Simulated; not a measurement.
**How BePd stores the work of compression**

Method: DFT PBE, scalar-relativistic, plane waves, PAW. Settings: 420 eV cutoff, 14×14×14 k-mesh, Gaussian smearing of 0.10 eV, no spin polarisation.

The relaxed crystal:

```yaml
crystal:
  lattice:
    - [2.82876, 0.00000, 0.00000]
    - [0.00000, 2.82876, 0.00000]
    - [0.00000, 0.00000, 2.82876]
  atoms:
    - { symbol: Be, position: [0.00000, 0.00000, 0.00000] }
    - { symbol: Pd, position: [0.50000, 0.50000, 0.50000] }
```

Cell and atoms were relaxed at each target pressure within the start's symmetry (Pm-3m), at zero temperature; other phases can be more stable under pressure. H = E + PV with P the target; E is the free energy at the smearing used, whose derivative the pressure is, per atom and counted from zero pressure. The mesh named is that at zero pressure; some other pressures ran on another.

| P (GPa) | V (Å³/atom) | E − E0 (meV) | H − H0 (meV) |
| --- | --- | --- | --- |
| 0 | 11.318 | 0.0 | 0.0 |
| 3 | 11.131 | 1.7 | 210.1 |
| 8 | 10.855 | 11.0 | 553.0 |
| 15 | 10.520 | 34.8 | 1019.7 |
| 30 | 9.951 | 113.8 | 1977.1 |
| 60 | 9.151 | 333.4 | 3760.3 |

Q: Thermodynamics gives dH/dP = V along a relaxed path. Integrate V over P by the trapezoid rule and compare with the computed enthalpies.

A: With 1 eV/Å³ = 160.22 GPa, each step adds the mean volume times ΔP / 160.22:
```tsv
P (GPa)	∫V dP (meV)	H − H0 (meV)	difference (meV)
3	210.2	210.1	0.0
8	553.2	553.0	0.2
15	1020.2	1019.7	0.4
30	1978.4	1977.1	1.4
60	3766.8	3760.3	6.5
```

V(P) curves upward, so the trapezoid rule runs high; integrating a smooth curve through the same points puts that excess at about 6.7 meV at 60 GPa, against the 6.5 meV found.

Q: At 60 GPa, how much of the enthalpy change is stored energy and how much is the PV term?

A: E rises by 333 meV/atom and PV is 60 × 9.151 / 160.22 = 3427 meV/atom, so PV makes 91 % of ΔH. So between rival structures at high pressure a small difference in volume can outweigh the difference in energy: 1 % of this volume is worth 34.3 meV/atom at this pressure.

Q: What bulk modulus do the lowest pressures give?

A: From the pressures that the runs reached, -3.00 GPa (11.522 Å³) and 2.99 GPa (11.131 Å³), B = −ΔP/Δln V = 5.99 / 0.0346 = 173 GPa, a mean over that range.

Timing: 7 of the runs behind this (inputs of 2 atoms) needed 5.2 to 9.3 s of wall time each (median 7.2 s), on one thread of Arm Neoverse V1 (where recorded). For example: PBE cell relaxation, 9.3 s. Launch command of the longest: `dft run input.yaml --threads 1 --pin off --max-ram 2560MiB --backend cpu --events-out ev --progress --plain --runs-dir out`. Some hosts were shared with other jobs. The program was a development build.
